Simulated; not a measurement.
## WO3, one structure, two calculations

Cell: a computed structure from the Materials Project (it need not be an observed phase).

```cif
data_WO3
_symmetry_space_group_name_H-M 'P-42_1m'
_symmetry_Int_Tables_number 113
_cell_length_a 7.5891
_cell_length_b 7.5891
_cell_length_c 3.8859
_cell_angle_alpha 90.000
_cell_angle_beta 90.000
_cell_angle_gamma 90.000
loop_
_atom_site_label
_atom_site_type_symbol
_atom_site_symmetry_multiplicity
_atom_site_Wyckoff_symbol
_atom_site_fract_x
_atom_site_fract_y
_atom_site_fract_z
W W 4 e 0.7326 0.2326 0.0551
O5 O 4 e 0.7453 0.2453 0.5110
O9 O 8 f 0.2508 0.0051 0.0048
```

One atom of each set is listed.

First run. Computed with an electronic-structure code: DFT, PBE, plane waves and PAW, scalar-relativistic, 420 eV cutoff, Γ-centred 3×3×5 k-points, Fermi–Dirac smearing 0.02 eV.

| site | V_zz (10²¹ V/m²) | η |
| --- | --- | --- |
| W | 11.88 | 0.37 |
| O5 | 2.78 | 0.22 |
| O9 | 4.36 | 0.16 |

Second run. The same atoms and settings, except that the functional is r2SCAN and the cutoff is 500 eV.

(1) Given the first result, estimate the second.

Answers

(1) 

```json
{"site": "W", "V_zz": "12.05", "η": "0.38", "change of V_zz": "+0.17"}
{"site": "O5", "V_zz": "2.93", "η": "0.22", "change of V_zz": "+0.15"}
{"site": "O9", "V_zz": "4.62", "η": "0.14", "change of V_zz": "+0.26"}
```

The largest change of V_zz is on O9, from 4.36 to 4.62. The whole tensor moves most on W, by 0.44 along its most changed direction. In per cent, |V_zz| changes by +1 on W, +5 to +6 on O (all sites that start above 0.5).

Without spin–orbit coupling the gradients at and beside W can be off by some per cent, at some sites by more.
For the second run: The largest force is 0.5 eV/Å, so the atoms aren't at the calculated equilibrium and relaxing them would move these values.

Timing: of two timed runs behind this (inputs of 16 atoms), the shorter needed 21 s of wall time and the longer 42 s, on one thread of Arm Neoverse V2. Launch command: `dft run input.yaml --threads 1 --pin off --max-ram 2560MiB --backend cpu --events-out ev --progress --plain --runs-dir out`. The hosts were shared with other jobs. The program was a development build.
